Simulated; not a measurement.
## Relaxation: RbO

The command:

```bash
dft run input.yaml --threads 2 --pin off --max-ram 4096MiB --backend cpu --events-out ev --progress --plain --runs-dir out
```

Input:

```yaml
crystal:
  lattice:
    - [-2.07227416, 3.48996421, 2.95130118]
    - [2.07227416, -3.48996421, 2.95130118]
    - [2.07227416, 3.48996421, -2.95130118]
  atoms:
    - { symbol: Rb, position: [0.25, 0.0, 0.25] }
    - { symbol: Rb, position: [0.75, 0.0, 0.75] }
    - { symbol: O, position: [0.375, 0.375, 0.0] }
    - { symbol: O, position: [0.625, 0.625, 0.0] }
kpoints:
  mp_grid: { grid: [5, 5, 5], shift: [0, 0, 0] }
magnetization:
  spin_polarized: true
scf:
  occupations: { method: fermi_dirac }
  lower_state_search: "off"
hamiltonian:
  pseudopotentials: { kind: paw }
  xc: pbesol
basis:
  ecutwfc: 420
  fft_grid_basis: typed
relax:
  max_steps: 60
output:
  forces: true
  stress: true
  eigenvalues: true
  bader: true
  populations: true
  elf: true
  write_potential: true
  volumetric_format: npy
  dos:
    e_range: [-12, 8]
    de: 0.05
    projected: { site_lists: { O: [O], Rb: [Rb] } }
  write_density: true
checkpoint:
  read: saved_state
```

Origin of the cell: a database entry, scaled a little.

The smearing width isn't typed, so it takes its default of 0.1 eV.

The saved state is a converged single point of the same cell.

Steps:

```tsv
step	ΔF (meV/atom)	max force component (eV/Å)	SCF iterations	step was
1	0.0	0.314	7	accepted
2	10.6	0.514	6	rejected
3	-2.7	0.184	7	accepted
4	-2.9	0.069	4	accepted
5	-2.9	0.002	4	accepted
6	-2.9	0.002	2	accepted
```

Step 1, with forces in eV/Å:

```xyz
4
Lattice="-2.072 3.490 2.951 2.072 -3.490 2.951 2.072 3.490 -2.951" Properties=species:S:1:pos:R:3:forces:R:3 pbc="T T T" step=1
Rb    0.000    1.745    0.000    0.000    0.190    0.000
Rb    0.000    5.235    0.000    0.000   -0.190    0.000
O     0.000    0.000    2.213    0.000    0.000   -0.314
O     0.000    0.000    3.689    0.000    0.000    0.314
```

Step 3, with forces in eV/Å:

```xyz
4
Lattice="-2.072 3.490 2.951 2.072 -3.490 2.951 2.072 3.490 -2.951" Properties=species:S:1:pos:R:3:forces:R:3 pbc="T T T" step=3
Rb    0.000    1.793    0.000    0.000   -0.008    0.000
Rb    0.000    5.187    0.000    0.000    0.008    0.000
O     0.000    0.000    2.209    0.000    0.000   -0.184
O     0.000    0.000    3.693    0.000    0.000    0.184
```

Step 4, with forces in eV/Å:

```xyz
4
Lattice="-2.072 3.490 2.951 2.072 -3.490 2.951 2.072 3.490 -2.951" Properties=species:S:1:pos:R:3:forces:R:3 pbc="T T T" step=4
Rb    0.000    1.793    0.000    0.000   -0.006    0.000
Rb    0.000    5.187    0.000    0.000    0.006    0.000
O     0.000    0.000    2.207    0.000    0.000   -0.069
O     0.000    0.000    3.696    0.000    0.000    0.069
```

Step 6, with forces in eV/Å:

```xyz
4
Lattice="-2.072 3.490 2.951 2.072 -3.490 2.951 2.072 3.490 -2.951" Properties=species:S:1:pos:R:3:forces:R:3 pbc="T T T" step=6
Rb    0.000    1.792    0.000    0.000    0.000    0.000
Rb    0.000    5.188    0.000    0.000    0.000    0.000
O     0.000    0.000    2.205    0.000    0.000   -0.002
O     0.000    0.000    3.697    0.000    0.000    0.002
```

- Free energy lowered by: 2.9 meV/atom
- Final pressure: 0.36 GPa
- Relaxation steps listed: 6
- Formation energy (elements under the same functional, gases as molecules, uncorrected): -1.057 eV/atom

Caveats: spin is on but no moment was typed; the SCF threshold is looser than advised for a stress; the relaxation held the start's symmetry, so the end may be a saddle point.

Time: 20 s on 2 threads of Arm Neoverse V1 (shared host), peak memory 0.39 GiB, from a saved density.
